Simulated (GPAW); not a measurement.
Runs of GPAW 26.7.0 on SnSe. Symmetry: Fm-3m, No. 225, cubic system. Conventional cell: a = 6.020 Å, b = 6.020 Å, c = 6.020 Å, α = 90.00°, β = 90.00°, γ = 90.00°. Around Sn (site symmetry m-3m) lie 6 Se at 3.01 Å. Around Se (site symmetry m-3m) lie 6 Sn at 3.01 Å. Measurements of this composition are mostly on another form, of space group No. 62.

| task | spin | cell | optimizer | fmax | max steps | target pressure | convergence | gap on the mesh (eV) | pressure (GPa) |
| --- | --- | --- | --- | --- | --- | --- | --- | --- | --- |
| relaxation of cell and atoms | off | relaxed to 10 GPa | BFGS | 0.02 eV/Å | 60 | 10 GPa | density=1e-05 forces=0.0001 | 0.58 | 10.0 |
| relaxation of cell and atoms | off | relaxed | BFGS | 0.02 eV/Å | 60 | - | density=1e-05 forces=0.0001 | (b) | 0.1 |
| relaxation of cell and atoms | off | relaxed to 20 GPa | BFGS | 0.02 eV/Å | 60 | 20 GPa | density=1e-05 forces=0.0001 | 0.44 | 20.0 |
| relaxation of cell and atoms | off | relaxed to 5 GPa | BFGS | 0.02 eV/Å | 60 | 5 GPa | density=1e-05 forces=0.0001 | 0.67 | 4.9 |
| band structure | off | as given | - | - | - | - | - | - | -2.1 |
| relaxation of cell and atoms | off | relaxed to 2 GPa | BFGS | 0.02 eV/Å | 60 | 2 GPa | density=1e-05 forces=0.0001 | (a) | 2.0 |
| relaxation of cell and atoms | off | relaxed to 30 GPa | BFGS | 0.02 eV/Å | 60 | 30 GPa | density=1e-05 forces=0.0001 | 0.21 | 30.0 |
| band structure | SOC, no magnetisation | as given | - | - | - | - | - | - | -2.1 |

Alike in all rows: level PBEsol; potentials or basis PAW data sets generated in the run's folder for this functional, pw; k mesh 8 × 8 × 8; cutoff (eV) 600; smearing fermi-dirac 0.05 eV.

Task: Fill in the values left out.

Result: (a) 0.74; (b) 0.76.

Caveats: spin-orbit coupling is left out, which moves the levels of the heavy elements (some runs); the real-space grid changes only in steps as the cell moves (some runs); spin-orbit coupling was added after a scalar SCF, so levels and gaps hold it while energy, forces, pressure and moments don't (some runs); this program's spin-orbit splittings come out too wide for heavy elements (some runs).

A k mesh can miss the band edges, and rows without SOC leave out spin-orbit coupling on Se, Sn.

Runs at the PBE level aren't shown here.

Wall times with 2 atoms in the input: PBEsol band structure (2 runs), 23 to 24 s each on one thread of Intel Xeon 6975P-C (Granite Rapids); PBEsol cell relaxation (6 runs), 62 to 94 s each on one thread of Intel Xeon Platinum 8259CL (Skylake/Cascade Lake). This isn't a like-for-like benchmark. The hosts were shared, so the times are rough.
